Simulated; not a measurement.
## Levels of theory for MoSeS (P3m1)

All numbers come from a plane-wave code. No magnetic order and no zero-point or thermal motion.

Structure: MoSeS (P3m1) from a database of computed structures, at its r2SCAN+rVV10 minimum. The symmetry is P3m1 (No. 156, trigonal); a = 3.236 Å, c = 12.767 Å in the conventional setting, 19.30 Å³ an atom. Around Mo lie 6 S at 2.42 Å; around Mo lie 6 Se at 2.51 Å; around Se lie 3 Mo at 2.51 Å; around S lie 3 Mo at 2.42 Å.

```cif
data_structure
_symmetry_space_group_name_H-M 'P3m1'
_symmetry_Int_Tables_number 156
_cell_length_a 3.2365
_cell_length_b 3.2365
_cell_length_c 12.7674
_cell_angle_alpha 90.000
_cell_angle_beta 90.000
_cell_angle_gamma 120.000
_cell_volume 115.82
loop_
_atom_site_label
_atom_site_type_symbol
_atom_site_symmetry_multiplicity
_atom_site_Wyckoff_symbol
_atom_site_fract_x
_atom_site_fract_y
_atom_site_fract_z
_atom_site_occupancy
Mo1 Mo 1 b 0.33333 0.66667 0.05068 1
Mo2 Mo 1 c 0.66667 0.33333 0.55119 1
Se1 Se 1 b 0.33333 0.66667 0.68287 1
Se2 Se 1 b 0.33333 0.66667 0.41951 1
S1 S 1 c 0.66667 0.33333 0.93034 1
S2 S 1 c 0.66667 0.33333 0.17101 1
```

Band edges at fixed r2SCAN+rVV10 geometry:

| level | k mesh | gap (eV) | kind | edges | least direct gap (eV) | rough cost |
| --- | --- | --- | --- | --- | --- | --- |
| LDA | 12×12×2 | 0.59 | indirect | Γ → K | 0.79 | 6 core-seconds |
| PBE | 12×12×2 | 0.60 | indirect | Γ → K | 0.75 | 10 core-seconds |
| PBE+SOC | 12×12×2 | 0.59 | indirect | Γ → K | 0.66 | 40 core-seconds |
| r2SCAN | 12×12×2 | 0.65 | indirect | Γ → K | 0.83 | 15 core-seconds |
| HSE06 | 6×6×2 | 0.99 | indirect | Γ → K | 1.11 | 2.7 core-minutes |
| DDH-PBE0 | 6×6×2 | 0.91 | indirect | Γ → K | 1.06 | 4 core-minutes |
| PBE0 | 6×6×2 | 1.63 | indirect | Γ → K | 1.75 | 2.7 core-minutes |

PBE, PBE+SOC: smearing of 0.02 eV; the others have fixed occupations.
Wave cutoffs: 420 eV, 500 eV (r2SCAN). Run but not listed, since they were read on a mesh alone, on too coarse a mesh, or into states of the vacuum: LC-ωPBE.
Costs come from shared machines and give only the order; PBE's includes the band path. The runs had 4 threads of AMD EPYC 9R45 96-Core Processor (Zen 5) (shared host).

The HSE06 gap is indirect, 0.99 eV (Γ to K), below the direct gap of 1.11 eV at K. Spin-orbit coupling changes the PBE gap by -0.013 eV, to 0.59 eV.

r2SCAN covers 14 % of the step from PBE to HSE06, while HSE06 needs about 11 times r2SCAN's rough cost (on a coarser mesh). For gaps to 0.1 eV, spin-orbit coupling (up to 0.095 eV on PBE's least or direct gap) is at the margin. Among these functionals the gap stays indirect.

r2SCAN (ground state on 9×9×2): The electronic dielectric tensor ε∞ is 15.54 along x and y, 6.36 along z. Born charges, averaged over directions: Mo -1.36 to -0.74, Se +0.67, S +0.38 e. PBE (ground state on 9×9×2): The electronic dielectric tensor ε∞ is 16.11 along x and y, 6.81 along z. Born charges, averaged over directions: Mo -1.52 to -0.87, Se +0.74, S +0.45 e.

Only the levels marked +SOC include spin-orbit coupling.
